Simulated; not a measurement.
TaMoW: what symmetry allows forces and stress to be

```xyz
3
Lattice="0.0000 2.4019 6.6410 1.7589 0.0000 6.6410 1.7589 2.4019 0.0000" Properties=species:S:1:pos:R:3 pbc="T T T"
Ta    1.7589    2.4019    4.2392
Mo    1.7589    2.4019   -0.1225
W     1.7589    2.4019    9.1653
```

Level of theory: DFT PBEsol, scalar-relativistic, plane waves, PAW.

Settings: cutoff 420 eV, Γ-centred mesh 16×16×16 on the computed 3-atom cell, Gaussian smearing of 0.10 eV; no spin polarisation.

This distorted cell has space group Fmm2, with 4 operations.

Problem. Without a calculation: in which directions can each atom feel a force?

Solution. A force must be left unchanged by every operation that keeps its atom in place, so it lies in the space that those operations leave fixed. Atoms that the group maps onto each other feel forces of one size.
```
atom site symmetry operations at the site equivalent to atom allowed force (Cartesian)
 Ta1            mm2                       4                   1   along (0.00, 0.00, 1.00)
 Mo2            mm2                       4                   2   along (0.00, 0.00, 1.00)
  W3            mm2                       4                   3   along (0.00, 0.00, 1.00)
```

That leaves 3 independent force components of 9, tied by 1 condition that the forces sum to zero, so 2 remain. A relaxation in this cell that keeps the symmetry moves the atoms in these directions alone.

Problem. And the stress tensor?

Solution. It must be invariant under the point group, which leaves 3 independent components: yz, xz, xy vanish.

Problem. Do the computed values obey this?

Solution. Yes. Forces (eV/Å):
```
Ta1  0.000  0.000  5.113
Mo2  0.000  0.000  1.048
W3   0.000  0.000 -6.160
```

Stress (GPa, compression positive, xx yy zz yz xz xy): -16.55 -17.14 -2.92 0.00 0.00 0.00. The program imposes the same operations on density, forces and stress, so this confirms the analysis and is no independent test of the calculation.

Spin–orbit coupling is left out, which can shift energies with elements as heavy as these.

Cost: the PBEsol single point behind this (3 atoms in its input) needed 72 s of wall time on one thread (processor not recorded). The command was `dft run input.yaml --threads 1 --pin off --max-ram 1331MiB --backend cpu --events-out ev --progress --plain --runs-dir out`. The program was a development build.
